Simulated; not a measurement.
# CoPd (R-3m): a series of runs

The runs below take CoPd through single point, band structure, with PBEsol.

All numbers are computed with an electronic-structure code; they aren't measurements. Logs are shortened: lines on timing, memory, paths and dates and some standing lists are left out, and cuts for length are marked.

**1. The structure**

It takes space group R-3m (No. 166, trigonal). Conventional cell: a = 2.692 Å, b = 2.692 Å, c = 12.882 Å, α = 90.00°, β = 90.00°, γ = 120.00°. Pd (site symmetry -3m) has 6 Co at 2.65 Å and 6 Pd at 2.69 Å as nearest neighbours. Co (site symmetry -3m) has 6 Pd at 2.65 Å and 6 Co at 2.69 Å as nearest neighbours.

The cell comes from a database or a generator and needn't be the stable form of this composition.

**2. Single point, PBEsol, collinear spin, ferromagnetic start, 13.47 Å³/atom (strain_shear_xy = -0.04)**

The input, input.yaml:

```yaml
crystal:
  lattice:
    - [1.3303915675, 0.7501561554, 4.2939193827]
    - [-1.3614745601, 0.803993478, 4.2939193827]
    - [0.0310829927, -1.5541496334, 4.2939193827]
  atoms:
    - { symbol: Pd, position: [0.5, 0.5, 0.5] }
    - { symbol: Co, position: [0.0, 0.0, 0.0], spin: 2.0 }
kpoints:
  mp_grid: { grid: [11, 11, 11] }
scf:
  occupations: { method: fermi_dirac, width: 0.05 }
hamiltonian:
  xc: pbesol
  pseudopotentials: { kind: all_electron, lapw: { basis_error: 0.001 } }
magnetization:
  spin_polarized: true
output:
  forces: true
  stress: true
  eigenvalues: true
```

Potentials or basis: all-electron LAPW, scalar-relativistic.

Command:

```bash
dft run input.yaml --threads 2 --pin off --max-ram 6144MiB --backend cpu --events-out ev --progress --plain --runs-dir out
```

The program printed:

```text
Warning: RAYON_NUM_THREADS=2 ignored (pool sized by the plan → 2); use --threads N
LAPW: plane waves up to 8.740 Å⁻¹, error target 1.0e-3 eV per atom; small_component_spin mean_spin; Co in spheres of 1.312 Å, 17 of its electrons in bands, Dirac shells []; Pd in spheres of 1.323 Å, 28 of its electrons in bands, Dirac shells [] (how accurate: hamiltonian.pseudopotentials.lapw.basis_error, Limitations)
Engine: dft, aarch64-unknown-linux-gnu
Pseudopotentials: kind: all_electron
Pseudopotential: Pd, LAPW, valence charge 28, lapw/all_electron/scalar/gaussian/Pd, Koelling and Harmon's equation, gaussian nucleus
Pseudopotential: Co, LAPW, valence charge 17, lapw/all_electron/scalar/gaussian/Co, Koelling and Harmon's equation, gaussian nucleus
Functional definition: PBEsol
  exchange = pbesol_x
  correlation = pbesol_c
Crystal: 2 atoms, lattice volume = 26.935 Å³
Basis set: ecut = 291.04331354736007 eV, 319 PW (Γ), FFT grids on a1−a3, −a1+a2, a1, exchange–correlation at level 2
Bands: 29, of which v1, the nominal top of the filled ones, is band 23 counted from 1 (22 counted from 0)
Symmetry: 2 space group operations
Space group: P-1 (ITA 2), of the structure as read, at distance tolerance 3.0e-5 Å
Magnetic group: BNS 2.4 (UNI 4), of the structure as read, at distance tolerance 3.0e-5 Å
k-points: 666 of 1331
Non-local potential: Pd, projectors of the file, none
Non-local potential: Co, projectors of the file, none
Initial density: superposition of atomic densities (chi_scale 0.1, normalization cell)
Starting moments: Σ|m| = 2 μB on 1 of 2 sites
Initial wavefunctions: plane waves of lowest kinetic energy (no species holds an atomic orbital)
Functional: x = pbesol(κ = 0.804, μ = 0.12345679012345678), c = pbesol(β = 0.046)
iter 1 solved again at ethr=4.67e-2 eV; its pass at ethr=1.00e-1 eV (dr2=2.10e1 eV) is discarded
SCF iter   1: F=—  HF=-175128.163527 eV  |F-HF|=—  |Δ(HF+E_count)|=         —  Δρ=1.10e-1 (↑6.34e-2 ↓1.10e-1)  dr2=2.10e1  dr2_m=3.10e-1  M=0.969 μB ∫|m|=1.009 μB  β_m=0.30  ethr=4.67e-2  ⟨swp⟩=2.0  Hψ=246470  notcnv=0
Mixer restart at iter 1: flushing history
preconditioner: auto → Kerker (q_TF=auto, 2.972 Å⁻¹)  [metal: Δε(μ)=0.000 eV  Ē_g=9.793 eV  σ=0.050 eV  W_gap=0.00  n_scr=16 (ndim 8)  ℏωp=31.2 eV  f_vac=0.000  D(μ)=3.92/eV (n_scr^D=60)]
spin=Collinear: Kerker preconditioning applied to the charge; magnetization (m = ρ↑ − ρ↓) channel mixes plain (no charge-response kernel on spin).
iter 2 solved again at ethr=1.15e-3 eV; its pass at ethr=4.67e-2 eV (dr2=5.17e-1 eV) is discarded
SCF iter   2: F=—  HF=-175125.641733 eV  |F-HF|=—  |Δ(HF+E_count)|=    2.52e0  Δρ=3.07e-2 (↑1.34e-2 ↓3.07e-2)  dr2=5.18e-1  dr2_m=6.98e-2  M=2.223 μB ∫|m|=2.329 μB  β_m=0.25  ethr=1.15e-3  ⟨swp⟩=2.2  Hψ=193069  notcnv=0
SCF iter   3: F=—  HF=-175124.818038 eV  |F-HF|=—  |Δ(HF+E_count)|=   8.24e-1  Δρ=1.97e-2 (↑1.19e-2 ↓1.97e-2)  dr2=7.32e-1  dr2_m=1.41e-2  M=2.062 μB ∫|m|=2.155 μB  β_m=0.39  ethr=1.15e-3  ⟨swp⟩=2.6  Hψ=110968  notcnv=0
SCF iter   4: F=—  HF=-175124.723783 eV  |F-HF|=—  |Δ(HF+E_count)|=         —  Δρ=1.32e-2 (↑8.96e-3 ↓1.32e-2)  dr2=3.54e-1  dr2_m=7.75e-3  M=2.118 μB ∫|m|=2.239 μB  β_m=0.70  ethr=1.15e-3  ⟨swp⟩=2.0  Hψ=108061  notcnv=0
[... 9 lines left out ...]
SCF iter  12: F=—  HF=-175124.662833 eV  |F-HF|=—  |Δ(HF+E_count)|=   4.60e-8  Δρ=1.02e-5 (↑6.45e-6 ↓1.02e-5)  dr2=2.26e-7  dr2_m=1.04e-9  M=2.185 μB ∫|m|=2.390 μB  β_m=0.84  ethr=4.65e-10  ⟨swp⟩=2.0  Hψ=108474  notcnv=0
SCF iter  13: F=—  HF=-175124.662833 eV  |F-HF|=—  |Δ(HF+E_count)|=   2.12e-8  Δρ=1.77e-6 (↑1.32e-6 ↓1.77e-6)  dr2=5.63e-9  dr2_m=2.88e-11  M=2.185 μB ∫|m|=2.390 μB  β_m=0.85  ethr=4.65e-10  ⟨swp⟩=2.0  Hψ=108474  notcnv=0
SCF iter  14: F=-175124.662833 eV  HF=-175124.662833 eV  |F-HF|=5.73e-9  |Δ(HF+E_count)|=   1.05e-9  Δρ=1.09e-6 (↑3.13e-7 ↓1.09e-6)  dr2=1.26e-9  dr2_m=5.48e-11  M=2.185 μB ∫|m|=2.390 μB  ethr=1.25e-11  ⟨swp⟩=2.0  Hψ=108474  notcnv=0
SCF 1 converged in 14 iterations: F = -175124.662833 eV  dr2 = 1.26e-9
SCF converged after 14 iterations
Magnetization: 2.1854 μB (23.5927 up, 21.4073 down)
Absolute magnetization: 2.3903 μB (∫|ρ↑−ρ↓|)
Spin contamination: 0.0628 ħ² per cell (⟨S²⟩ above its minimum at these occupations)
Per-site moments (μB) at R_I (Å): [(0.28870799075729536, 1.322689280621917), (1.9677340353613797, 1.312099456566932)]
Free energy (F): -175124.662833 eV
Harris-Foulkes:  -175124.662833 eV  (|F-HF|=5.73e-9)
Internal energy: -175124.646074 eV  (E = F + TS)
E sigma→0 (E₀):  -175124.654453 eV
Entropy (-TS):   -0.016759 eV (-8.380 meV/atom)
Fermi energy:    19.427080 eV
--- Per-component energies (eV) ---
  E_band       = -3436.206468
  E_kinetic    = 181654.766075
  E_xc         = -5445.389261
  E_electrostatic = -351334.022887  (all electrons and nuclei)
  E_smearing   = -0.016759  (= −TS)
  E_closure    = 0.000000  (closes the sum)
  E_atoms      = -175111.487185  (free atoms, spherical and without spin; not in F)
  Σ components = -175124.662833   (vs F -175124.662833, Δ=0.00e0)
  Basis errors (estimates in eV, not in F): energy 2.0e-4 per atom: plane waves 1.6e-4 (8.2e-5 summed), levels above the bands 4.8e-100, relativity 1.4e-8, radial functions 3.5e-5, core shells 1.9e-7; eigenvalues (radial functions only) 3.1e-6; not estimated: angular momenta, meshes, grids; target (lapw.basis_error) 1.0e-3; muffin-tin radii Co 1.312 Å, Pd 1.323 Å
--- Forces (eV/Å), atoms counted from 1 ---
  atom   1  Pd     0.00000000     0.00000000     0.00000000
  atom   2  Co     0.00000000     0.00000000     0.00000000
  max |Σ_I F_I| component: 0.00e0 eV/Å
--- Stress (GPa, compression-positive) ---
      -10.420997       3.439123      -1.023198
        3.439123      -9.843252      -0.037717
       -1.023198      -0.037717      -9.184229
  P = ⅓ Tr σ = -9.8162 GPa (-98.162 kbar)
--- Band table (eV; the first three rows and the last of 1332) ---
  k-point 0 ↑: bands = ["-305.5163", "-305.4866", "-305.4798", "-305.4465", "-305.4362", "-76.5022", "-65.2229", "-39.9813", "-39.8072", "-39.7948", "-31.0352", "-30.7271", "-30.7099", "11.3164", "13.8224", "15.7735", "16.2652", "16.4357", "16.5977", "16.6922", "17.5766", "17.7192", "18.5743", "18.6630", "19.6796", "25.6979", "36.3303", "38.2412", "39.2498"]
  k-point 1 ↑: bands = ["-305.5163", "-305.4866", "-305.4798", "-305.4465", "-305.4362", "-76.5012", "-65.2190", "-39.9801", "-39.8120", "-39.8003", "-31.0312", "-30.7510", "-30.7265", "11.5864", "14.0143", "15.7785", "16.2933", "16.3858", "16.6446", "16.7021", "17.5290", "17.7030", "17.7911", "18.5547", "20.7639", "25.7917", "36.2616", "37.6942", "38.1421"]
  k-point 2 ↑: bands = ["-305.5163", "-305.4866", "-305.4798", "-305.4465", "-305.4362", "-76.4985", "-65.2083", "-39.9770", "-39.8312", "-39.8086", "-31.0205", "-30.8375", "-30.7481", "12.3441", "14.4825", "15.6355", "16.0299", "16.5461", "16.7669", "16.8915", "16.9658", "17.4285", "17.8149", "18.3924", "22.2816", "26.1894", "33.5913", "36.8912", "37.4349"]
  k-point 665 ↓: bands = ["-305.4418", "-305.4223", "-305.4159", "-305.3913", "-305.3878", "-74.1517", "-64.9085", "-37.6583", "-37.6428", "-37.5752", "-30.8928", "-30.6708", "-30.5977", "14.1458", "14.7561", "16.4568", "16.8678", "17.3483", "17.6662", "18.5490", "19.2597", "19.4639", "20.3119", "21.6080", "23.5637", "26.5759", "30.6389", "32.8821", "34.2909"]
```

Wall time 3.8 min (2 threads of Arm Neoverse V2, shared host); peak memory 3 GiB.

What came out:

| Item | Value |
| --- | --- |
| Free energy | -175124.6628 eV |
| Pressure | -9.8 GPa |
| Band gap on the k mesh | none (metal or under the smearing width) |
| Net moment | 2.19 μB per cell |
| Absolute moment | 2.39 μB per cell |
| Site moments | Pd +0.29; Co +1.97 μB |

**3. Single point, PBEsol, collinear spin, ferromagnetic start, 13.47 Å³/atom (strain_shear_xy = -0.02)**

Changes to input.yaml since step 2:

```diff
@@ -2,5 +2,5 @@
   lattice:
-    - [1.3303915675, 0.7501561554, 4.2939193827]
-    - [-1.3614745601, 0.803993478, 4.2939193827]
-    - [0.0310829927, -1.5541496334, 4.2939193827]
+    - [1.3381623156, 0.7636154861, 4.2939193827]
+    - [-1.353703812, 0.7905341473, 4.2939193827]
+    - [0.0155414963, -1.5541496334, 4.2939193827]
   atoms:
```

Potentials or basis: all-electron LAPW, scalar-relativistic.

Command:

```bash
dft run input.yaml --threads 2 --pin off --max-ram 6144MiB --backend cpu --events-out ev --progress --plain --runs-dir out
```

It took 3.9 min on 2 threads of Arm Neoverse V2, shared host; peak memory 2.9 GiB.

The run converged. Its results:

| Item | Value |
| --- | --- |
| Free energy | -175124.6710 eV |
| Pressure | -10.0 GPa |
| Band gap on the k mesh | none (metal or under the smearing width) |
| Net moment | 2.19 μB per cell |
| Absolute moment | 2.39 μB per cell |
| Site moments | Pd +0.29; Co +1.97 μB |

**4. Band structure, PBEsol, collinear spin, ferromagnetic start**

Changes to input.yaml since step 3:

```diff
@@ -2,5 +2,5 @@
   lattice:
-    - [1.3381623156, 0.7636154861, 4.2939193827]
-    - [-1.353703812, 0.7905341473, 4.2939193827]
-    - [0.0155414963, -1.5541496334, 4.2939193827]
+    - [1.3459330638, 0.7770748167, 4.2939193827]
+    - [-1.3459330638, 0.7770748167, 4.2939193827]
+    - [0.0, -1.5541496334, 4.2939193827]
   atoms:
@@ -10,2 +10,8 @@
   mp_grid: { grid: [11, 11, 11] }
+  band_path:
+    path:
+      - [0.0, 0.0, 0.0]
+      - [0.5, 0.0, 0.0]
+      - [0.5, 0.1885003314, -0.1885003314]
+    npoints: 10
 scf:
```

Command:

```bash
dft run input.yaml --threads 2 --pin off --max-ram 6144MiB --backend cpu --events-out ev --progress --plain --runs-dir out
```

It took 57 s on 2 threads of Arm Neoverse V2, shared host; peak memory 0.9 GiB.

The run converged. Its results:

```
Free energy             : -175124.6737 eV
Pressure                : -10.1 GPa
Band gap along the path : none (metal or under the smearing width)
Net moment              : 2.19 μB per cell
Absolute moment         : 2.39 μB per cell
Site moments            : Pd +0.29; Co +1.97 μB
```

Stress tensor (GPa, compression positive):
```
-10.56   0.00   0.00
  0.00 -10.56   0.00
  0.00   0.00  -9.19
```

Levels at the corners of the path, in eV from the Fermi level:
Spin up:
```tsv
point	band 20	band 21	band 22	band 23	band 24	band 25	band 26	band 27
Γ	-2.81	-1.78	-1.78	-0.81	-0.81	0.26	6.27	16.95
L	-2.17	-2.14	-1.17	-0.23	1.91	2.99	7.46	9.23
B1	-1.92	-1.87	-1.13	-0.90	4.28	5.19	6.34	6.50
```
Spin down:
| point | band 18 | band 19 | band 20 | band 21 | band 22 | band 23 | band 24 | band 25 |
| --- | --- | --- | --- | --- | --- | --- | --- | --- |
| Γ | -1.83 | -1.83 | -1.41 | -0.22 | -0.22 | 0.29 | 0.74 | 0.74 |
| L | -1.92 | -1.87 | -1.00 | -0.08 | 0.00 | 0.91 | 2.95 | 3.15 |
| B1 | -3.04 | -1.11 | -0.51 | -0.34 | 0.35 | 0.59 | 4.86 | 5.57 |
